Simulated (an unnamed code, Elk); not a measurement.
**SnP: Kohn–Sham core eigenvalues**

```
Sn P
1.0
    -1.91550    1.91550    2.98150
     1.91550   -1.91550    2.98150
     1.91550    1.91550   -2.98150
Sn P
1 1
Direct
  0.00000 0.00000 0.00000
  0.42800 0.42800 0.00000
```

Atom numbers follow the list: Sn1, P2.

The cell is COD entry 4343767, as deposited and not checked against the literature; nothing was relaxed.

Computed with Elk 11.2.3 with local patches, DFT, PBE, all-electron APW+lo, Dirac cores, scalar-relativistic bands.

Numerical set-up: a Γ-centred 11×11×11 k mesh, Fermi–Dirac smearing of 0.0544 eV, R·Kmax = 8 on the mean sphere radius, lmax = 10, no spin polarisation; local orbitals for empty d or f shells were added to the species files; the unnamed code's LAPW agrees with Elk's plain run of this crystal in finding no gap (where the two part, Elk's levels and gaps are left out).

Levels are Kohn–Sham eigenvalues in eV below the Fermi level. Cores are solved by the Dirac equation on point nuclei, without Breit or QED terms; the bands are scalar-relativistic. These are initial-state values: measured binding energies are usually larger (except deep s levels of the heaviest atoms), while splittings and shifts carry over better.

Sn1 (sphere radius 2.40 bohr, 47.63 e inside): 1s 28991.6, 2s 4372.0, 2p1/2 4083.4, 2p3/2 3852.8, 3s 840.32, 3p1/2 723.13, 3p3/2 681.01, 3d3/2 473.97, 3d5/2 465.28, 4s 129.57
P2 (sphere radius 2.03 bohr, 12.81 e inside): 1s 2078.4, 2s 168.55, 2p1/2 119.65, 2p3/2 118.74

(1) What are the spin–orbit splittings of the core shells of P2?

## Answers

(1) 2p 0.9 eV.

Wall time of the runs with 2 atoms in the input: unnamed code, 76 s on one thread of Arm Neoverse V2. The hosts were shared with other jobs. The unnamed code was a development build.
